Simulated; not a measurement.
Runs of the program on YSb. Symmetry: Fm-3m, No. 225, cubic system. Conventional cell: a = 6.190 Å, b = 6.190 Å, c = 6.190 Å, α = 90.00°, β = 90.00°, γ = 90.00°. Sb (site symmetry m-3m) has 6 Y at 3.10 Å as nearest neighbours. Y (site symmetry m-3m) has 6 Sb at 3.10 Å as nearest neighbours.

| task | level | cell | cutoff (eV) | pressure (GPa) | relaxed volume (Å³/atom) |
| --- | --- | --- | --- | --- | --- |
| relaxation of cell and atoms | BLYP+D3(BJ) | relaxed | - | 0.0 | 28.59 |
| relaxation of cell and atoms | PBEsol+D4 | relaxed | - | 0.0 | (a) |
| relaxation of cell and atoms | BLYP | relaxed | - | 0.0 | 31.39 |
| band structure | PBEsol | as given | 182 | -2.1 | - |

Alike in all rows: potentials or basis all-electron LAPW, scalar-relativistic; no spin polarisation; k mesh 8 × 8 × 8; smearing fermi-dirac 0.05 eV; basis error allowed 0.001 eV/atom.

Question: Estimate the missing entries.

Answer: (a) 28.09.

Not every run made on this cell is shown here.

Timing: 4 timed runs behind this (inputs of 2 atoms) needed 8.6 to 44 s of wall time each, on one thread of various AMD EPYC, Arm Neoverse and Intel Xeon processors. The hosts were shared with other jobs. The program was a development build.
